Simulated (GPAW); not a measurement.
Runs of GPAW 26.7.0 on GaP. The structure is hexagonal, space group P6_3mc (No. 186). The conventional cell has a = 3.842 Å, b = 3.842 Å, c = 6.333 Å, α = 90.00°, β = 90.00°, γ = 120.00°. Ga (site symmetry 3m) has 4 P at 2.36 to 2.37 Å as nearest neighbours. Around P (site symmetry 3m) lie 4 Ga at 2.36 to 2.37 Å. Measurements of this composition are mostly on another form, of space group No. 216.

```tsv
task	level	potentials or basis	spin	cell	cutoff (eV)	optimizer	fmax	max steps	target pressure	band path	grid spacing	gap on the mesh (eV)	pressure (GPa)	relaxed volume (Å³/atom)	largest force (eV/Å)
relaxation of cell and atoms	PBEint	PAW data sets generated in the run's folder for this functional, pw	off	relaxed	600	BFGS	0.02 eV/Å	100	-	-	-	1.29	0.0	20.82	0.02
relaxation of cell and atoms	AM05	PAW data sets generated in the run's folder for this functional, pw	off	relaxed	600	BFGS	0.02 eV/Å	100	-	-	-	(a)	0.0	20.64	0.02
relaxation of cell and atoms	revPBE+D3(BJ)	the program's PAW data sets (release 1.2.1) made for this functional, pw	off	relaxed to -2 GPa	600	FIRE	0.01 eV/Å	60	-2 GPa	-	-	(b)	-2.0	-	-
band structure	TASK	GPAW PAW data sets (gpaw-data 1.2.1), pw	SOC, no magnetisation	as given	600	-	-	-	-	GMKGALHA,LM,KH	-	2.30	5.7	-	0.02
band structure	PBE	PAW data sets generated in the run's folder for this functional, pw	off	as given	600	-	-	-	-	GMKGALHA,LM,KH	-	1.41	(d)	-	0.01
band structure	PBE	GPAW PAW data sets (gpaw-data 1.2.1), fd	off	as given	-	-	-	-	-	GMKGALHA,LM,KH	0.16 Å	1.41	-	-	0.01
band structure	PBE	JTH PAW 2.0, PBE, pw	off	as given	600	-	-	-	-	GMKGALHA,LM,KH	-	1.37	(c)	-	0.01
band structure	PW91	PAW data sets generated in the run's folder for this functional, pw	SOC, no magnetisation	as given	600	-	-	-	-	GMKGALHA,LM,KH	-	1.36	4.3	-	0.01
```

Alike in all rows: k mesh 6 × 6 × 3; smearing fermi-dirac 0.05 eV.

Problem. Fill in the values left out.

Solution. (a) 1.32; (b) 1.40; (c) 2.4; (d) 4.6.

Caveats: the data sets keep Ga 3d, Li 1s and Be 1s frozen, and some such compounds lay over 1.5 % in volume off other programs (some runs); the real-space grid changes only in steps as the cell moves (some runs); an odd mesh through Γ misses points on the zone boundary, where band edges often lie (some runs); spin-orbit coupling was added after a scalar SCF, so levels and gaps hold it while energy, forces, pressure and moments don't (some runs); this program's spin-orbit splittings come out too wide for heavy elements (some runs); the PAW data sets were made with another functional, which shifts forces and pressure a little (some runs); the real-space grid adds noise to forces (some runs).

A k mesh can miss the band edges, and rows without SOC leave out spin-orbit coupling on Ga.

The runs don't all hold the same shells in valence.

Wall times with 4 atoms in the input: AM05 cell relaxation, 47 s; PBEint cell relaxation, 54 s; PW91 band structure, 75 s; PBE band structure (3 runs), 55 s to 5.2 min each; revPBE+D3(BJ) cell relaxation, 2.4 min; TASK band structure, 2.6 min. They ran on one thread of AMD EPYC 7R13 (Zen 3) or Intel Xeon Platinum 8488C (Sapphire Rapids). This isn't a like-for-like benchmark. The hosts were shared, so the times are rough.
